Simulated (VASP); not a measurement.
Crystal: InAs.

```
In As
1.0
     4.31140    0.00000    0.00000
    -2.15570    3.73378    0.00000
     0.00000    0.00000    7.08879
In As
2 2
Cartesian
  0.0000 2.4892 0.0042
  2.1557 1.2446 3.5486
  0.0000 2.4892 2.6577
  2.1557 1.2446 6.2021
```

Measurements of this composition are mostly on another form, of space group No. 216.

* Program: VASP 6.6.1
* Task: relaxation of cell and atoms
* Functional: PBE
* Potentials or basis: VASP PAW PBE potentials, release 64 (In_d, As)
* Cutoff: 600 eV
* k mesh: 7 × 7 × 4
* Occupations: fermi-dirac, width 0.05 eV
* Spin: no spin polarisation

At the start: pressure 2.0 GPa; volume 28.53 Å³/atom.

Q: How do energy, volume and symmetry change on relaxing?

A: Over 5 steps the energy falls by 6.8 meV/atom and the volume is 29.64 Å³/atom (+3.9 %); space group P6_3mc (No. 186, to 0.05 Å).

The path:
| step | energy change (eV) | largest force (eV/Å) | pressure (GPa) | volume (Å³) |
| --- | --- | --- | --- | --- |
| 1 | 0.0000 | 0.0087 | 2.04 | 114.11 |
| 2 | -0.0239 | 0.0125 | -0.64 | 120.21 |
| 3 | -0.0273 | 0.0074 | 0.01 | 118.56 |
| 4 | -0.0273 | 0.0077 | -0.03 | 118.65 |
| 5 | -0.0273 | 0.0033 | 0.00 | 118.56 |

Final structure:
```yaml
crystal:
  lattice:
    - [4.36753, 0.00000, 0.00000]
    - [-2.18377, 3.78239, 0.00000]
    - [0.00000, 0.00000, 7.17706]
  atoms:
    - { symbol: In, position: [0.33333, 0.66667, 0.00058] }
    - { symbol: In, position: [0.66667, 0.33333, 0.50058] }
    - { symbol: As, position: [0.33333, 0.66667, 0.37492] }
    - { symbol: As, position: [0.66667, 0.33333, 0.87492] }
```

The PBE cell relaxation behind this (4 atoms in its input) needed 2.1 min of wall time on one MPI rank of Intel Xeon 6975P-C (Granite Rapids). The command was `mpirun -np 1 vasp_std > vasp.out`. The host was shared with other jobs.
